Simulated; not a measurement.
Ti3Sn, space group Pm-3m, a check of PAW against all-electron LAPW

With the DFT code, driven from Python.

The cells in order, each with its output:

**Cell 1**
```python
import dft
import numpy as np
from tabulate import tabulate
```

**Cell 2**
```python
OCCUPATIONS = "fermi_dirac"
SMEARING_WIDTH = 0.05
```

**Cell 3**
```python
def count_gap(report):
    # lowest empty less highest filled band, counting bands; zero where they overlap
    return max(report.get("gap_by_band_count_ev") or 0.0, 0.0)
```

**Cell 4**
```python
xtal = (
    dft.Lattice.of([4.15693, 0.0, 0.0], [0.0, 4.15693, 0.0], [0.0, 0.0, 4.15693])
    .atom("Ti", [0.5, 0.5, 0.0])
    .atom("Ti", [0.5, 0.0, 0.5])
    .atom("Ti", [0.0, 0.5, 0.5])
    .atom("Sn", [0.0, 0.0, 0.0])
)
```

**Cell 5**
```python
len(xtal.resolved().sites)
```
Output:
```text
4
```

**Cell 6**
```python
calc = (
    xtal.calculation()
    .kpoints(6)
    .functional(dft.Functional.PBESOL)
    .occupations(OCCUPATIONS, width=SMEARING_WIDTH)
    .stress()
    .forces()
    .band_table()
)
variants = {
    "PAW": calc.pseudopotentials("paw"),
    "LAPW": calc.pseudopotentials("all_electron", lapw=True),
}
# totals differ by the cores that each treatment holds, so compare what does not depend on them
rows = []
for label, variant in variants.items():
    rep = variant.run(threads=1, backend="cpu").report
    levels = np.array(rep["eigenvalues_ev"][0]) - rep["fermi_energy_ev"]
    print(label, "levels at the first k-point near E_F:", np.round(levels[np.abs(levels) < 5], 3))
    rows.append((label, rep["n_electrons"], np.trace(rep["stress_gpa"]) / 3, count_gap(rep)))
print(tabulate(rows, headers=["treatment", "electrons in bands", "P GPa", "gap by band count eV"], floatfmt=".4f", tablefmt="simple"))
```
Output:
```text
DeckWarning: basis.ecutwfc = 420 eV, auto-derived from the records' recommended cutoffs: set by Ti (normal level)
PAW levels at the first k-point near E_F: [-2.992 -1.768 -1.768 -1.09  -1.09  -1.09  -0.379 -0.379 -0.379  1.538
  1.538  1.538]
LAPW levels at the first k-point near E_F: [-2.993 -1.768 -1.768 -1.091 -1.091 -1.091 -0.378 -0.378 -0.378  1.539
  1.539  1.539  2.772]
treatment      electrons in bands    P GPa    gap by band count eV
-----------  --------------------  -------  ----------------------
PAW                       50.0000  -3.6985                  0.0000
LAPW                      58.0000  -3.7074                  0.0000
```

PAW gives -3.699 GPa and LAPW -3.707 GPa, 0.009 GPa apart. They took 1.2 and 9.1 s of processor time.

Notes:
- The computed bands are complete only to about 1.5 eV above the Fermi level.
- The mesh is modest for a metal, so energies can be off by several to tens of meV an atom and pressures by half a GPa or more; differences at equal mesh fare better.
- A gap by band count of zero or less means overlapping bands, a metal.
- This cell is a computed structure, which may not be the phase found in nature.
- Gaps and levels are Kohn-Sham values on a finite set of k-points, without spin-orbit coupling.
- Warnings are shown shortened and without file and line.
- Pressure is positive in compression; the treatments may keep other shells as core, so totals and counts of electrons can differ.
- Run time: 11 s on 1 thread of Intel(R) Xeon(R) 6975P-C (Granite Rapids), with other jobs on the host, peak memory 0.6 GiB.
